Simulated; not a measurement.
KP (P2_12_12_1) from a database of computed structures, relaxed with r2SCAN. It is orthorhombic, P2_12_12_1 (No. 19); conventional cell a = 6.031 Å, b = 6.533 Å, c = 11.337 Å, 27.92 Å³ an atom. Around K lie 7 P at 3.22–3.73 Å; around K lie 7 P at 3.19–3.78 Å; around P lie 2 P at 2.25–2.27 Å and 7 K at 3.22–3.78 Å; around P lie 2 P at 2.25–2.27 Å and 7 K at 3.19–3.73 Å.

4 runs of the program on this cell differ in the functional (and in the settings that go with it). Levels are in eV from each run's valence top; v1 is the last filled band, c1 the first empty one.

Run A, mean stress -0.1 GPa (compression positive):

| point | v2 | v1 | c1 | c2 |
| --- | --- | --- | --- | --- |
| Γ | -0.21 | 0.00 | 2.45 | 3.03 |
| X | -0.79 | -0.79 | 3.64 | 3.64 |
| S | -0.71 | -0.71 | 3.43 | 3.43 |
| Y | -0.20 | -0.20 | 2.71 | 2.71 |

Run B, mean stress 0.0 GPa (compression positive):

| point | v2 | v1 | c1 | c2 |
| --- | --- | --- | --- | --- |
| Γ | -0.20 | 0.00 | 1.77 | 2.34 |
| X | -0.78 | -0.78 | 2.95 | 2.95 |
| S | -0.70 | -0.70 | 2.75 | 2.75 |
| Y | -0.20 | -0.20 | 2.02 | 2.02 |

Run C, mean stress +0.8 GPa (compression positive):

| point | v2 | v1 | c1 | c2 |
| --- | --- | --- | --- | --- |
| Γ | -0.17 | 0.00 | 1.09 | 1.64 |
| X | -0.72 | -0.72 | 2.22 | 2.22 |
| S | -0.65 | -0.65 | 2.05 | 2.05 |
| Y | -0.19 | -0.19 | 1.34 | 1.34 |

Run D, mean stress 0.0 GPa (compression positive):

| point | v2 | v1 | c1 | c2 |
| --- | --- | --- | --- | --- |
| Γ | -0.17 | 0.00 | 1.36 | 1.95 |
| X | -0.75 | -0.75 | 2.54 | 2.54 |
| S | -0.68 | -0.68 | 2.33 | 2.33 |
| Y | -0.19 | -0.19 | 1.61 | 1.61 |

**Question.** Match the runs to PBE, r2SCAN, HSE06, PBE0.

**Answer.** A is PBE0, B is HSE06, C is PBE, D is r2SCAN. In order of the gap: PBE 1.09, r2SCAN 1.36, HSE06 1.77, PBE0 2.45 eV.

The values are computed, spin-unpolarised, and not measurements.

The program warns that its thresholds are loose for a hybrid's stress.

The meshes of the hybrids are coarse, so their gaps aren't converged to the digits shown.

Wall time of the runs with 16 atoms in the input: r2SCAN single point, 7.5 s; PBE band structure, 7.7 s; PBE relaxation, 16 s; r2SCAN relaxation, 18 s; HSE06 single point, 57 s; PBE0 single point, 87 s. They ran on one NVIDIA H100 GPU, with 2 threads of AMD EPYC 7R13 (Zen 3). Each time covers all that its run computed. The hosts were shared, so the times are rough. The program was a development build.
